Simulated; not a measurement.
A plane-wave DFT run (scalar-relativistic PAW potentials unless the input names others): input and command.

```yaml
crystal:
  lattice:
    - [0.0, 3.424511849, 3.424511849]
    - [3.424511849, 0.0, 3.424511849]
    - [3.424511849, 3.424511849, 0.0]
  atoms:
    - { symbol: In, position: [0.0, 0.0, 0.0] }
    - { symbol: Sb, position: [0.25, 0.25, 0.25] }
basis:
  ecutwfc: 420
kpoints:
  mp_grid: { grid: [12, 12, 12] }
hamiltonian:
  xc: pbe
scf:
  max_iter: 100
output:
  forces: true
  eigenvalues: true
  stress: true
```

```bash
dft run input.yaml --threads 1 --pin off --max-ram 2560MiB --backend cpu --events-out ev --progress --plain --runs-dir out
```

**Question.** Will this input run?

**Answer.** The program refuses it, because of no occupation method (scf.occupations: {"method": "gaussian", "width": 0.1} → not typed). With the sound run's settings it is accepted.

Abridged log:
```
Error: YAML parse error: `scf.occupations.method` is required: fixed only where the cell keeps a band gap throughout the run, explicit beside scf.occupations.values (under evaluate: without them), else a smearing such as fermi_dirac (scf.occupations.width is optional; its entry in the input reference gives the default)
```